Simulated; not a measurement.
Uniaxial strain in GeS2

Cell: a COD entry, its atoms then relaxed with PBE in this cell.

```yaml
crystal:
  lattice:
    - [0.00000, 11.17000, 3.43000]
    - [5.83000, 0.00000, 3.43000]
    - [5.83000, 11.17000, 0.00000]
  atoms:
    - { symbol: Ge, position: [0.00596, 0.00596, 0.99404] }
    - { symbol: Ge, position: [0.25596, 0.25596, 0.24404] }
    - { symbol: Ge, position: [0.00333, 0.97156, 0.27448] }
    - { symbol: Ge, position: [0.97156, 0.00333, 0.75063] }
    - { symbol: Ge, position: [0.49937, 0.97552, 0.27844] }
    - { symbol: Ge, position: [0.97552, 0.49937, 0.24667] }
    - { symbol: S, position: [0.23485, 0.17807, 0.91594] }
    - { symbol: S, position: [0.17807, 0.23485, 0.67114] }
    - { symbol: S, position: [0.57886, 0.33406, 0.07193] }
    - { symbol: S, position: [0.33406, 0.57886, 0.01515] }
    - { symbol: S, position: [0.66080, 0.02394, 0.30193] }
    - { symbol: S, position: [0.02394, 0.66080, 0.01333] }
    - { symbol: S, position: [0.23667, 0.94807, 0.22606] }
    - { symbol: S, position: [0.94807, 0.23667, 0.58920] }
    - { symbol: S, position: [0.75229, 0.61320, 0.50402] }
    - { symbol: S, position: [0.61320, 0.75229, 0.13049] }
    - { symbol: S, position: [0.11951, 0.74598, 0.63680] }
    - { symbol: S, position: [0.74598, 0.11951, 0.49771] }
```

Atom numbers follow the list; atoms alike are taken as one site, whose name carries the number of the first.

Computed with an electronic-structure code: DFT, PBE, plane waves and PAW, scalar-relativistic, 420 eV cutoff, Γ-centred 6×6×6 k-points, Fermi–Dirac smearing 0.02 eV.

The cell is stretched along z (the third Cartesian axis of the run's cell), x and y held, and the ions relax again each time. Tension counts as positive.

| strain along z (%) | stress along z (GPa) | stress along x (GPa) | gap on the k-mesh (eV) |
| --- | --- | --- | --- |
| -3 | -2.9 | -3.1 | 2.28 |
| -2 | -2.5 | -2.8 | 2.28 |
| -1 | -2.2 | -2.6 | 2.29 |
| 0 | -1.9 | -2.3 | 2.28 |
| +1 | -1.6 | -2.1 | 2.29 |
| +2 | -1.4 | -1.9 | 2.29 |
| +3 | ? | ? | ? |

(1) Estimate the row at +3 % from the others.

Answers

(1) stress along z (GPa): -1.2; stress along x (GPa): -1.7; gap on the k-mesh (eV): 2.29. Worked: parabolas through the other 6 rows give -1.3 and -1.7 GPa at +3 %. Their slopes at zero strain are 27 GPa (the stiffness along z) and 23 GPa (the coupling of z to x). They hold at this cell, where the calculated pressure is 2.2 GPa. The gap opens by 1 meV per per cent of stretch between the rows next to zero strain; the parabola gives 2.29 eV for the withheld row.

PBE gaps are too small, by a third to a half in many semiconductors; their changes with strain are better.

All values belong to this cell and structure model. The database positions were far from equilibrium, so the relaxed structure may not be the compound's real one.

Timing: 7 timed runs behind this (inputs of 18 atoms) needed 1.9 to 3.2 min of wall time each (median 2.3 min), on 4 threads of Intel Xeon Platinum 8488C (Sapphire Rapids). Launch command: `dft run input.yaml --threads 4 --pin off --max-ram 8192MiB --backend cpu --events-out ev --progress --plain --runs-dir out`. The hosts were shared with other jobs. The program was a development build.
